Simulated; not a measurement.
TiCo:

```
Co Ti
1.0
     2.98611    0.00000    0.00000
     0.00000    2.98611    0.00000
     0.00000    0.00000    2.98611
Co Ti
1 1
Direct
  0.50000 0.50000 0.50000
  0.00000 0.00000 0.00000
```

The cell comes from a database or a generator and needn't be the stable form of this composition.

Base run:

```yaml
Program: an electronic-structure code
Functional: PBE
Potentials_or_basis: all-electron LAPW, scalar-relativistic
Cutoff: 279 eV (chosen from the basis error)
Basis_error_allowed: 0.001 eV/atom
k_mesh: 9 × 9 × 9
Occupations: fermi-dirac, width 0.05 eV
Spin: collinear spin, ferromagnetic start
Starting_moments: "[2.0, 1.0] μB"
```

Its results: pressure -0.5 GPa; net moment 0.83 μB per cell; site moments Co +0.94; Ti -0.04 μB.

Question: After a change of settings the same cell gave: pressure 0.7 GPa; net moment 0.87 μB per cell; site moments Co +1.39; Ti -0.33 μB. Which change was it?
A. functional from PBE to r2SCAN
B. functional from PBE to LDA
C. functional from PBE to PBEsol

Answer: A.

Caveats: the starting moments weren't kept (some runs).

Wall times with 2 atoms in the input: PBEsol single point, 9.7 s; LDA band structure, 13 s; PBE band structure, 14 s; r2SCAN band structure, 40 s. They ran on 2 threads of Arm Neoverse V1 or Arm Neoverse V2. This isn't a like-for-like benchmark. The hosts were shared, so the times are rough. The program was a development build.
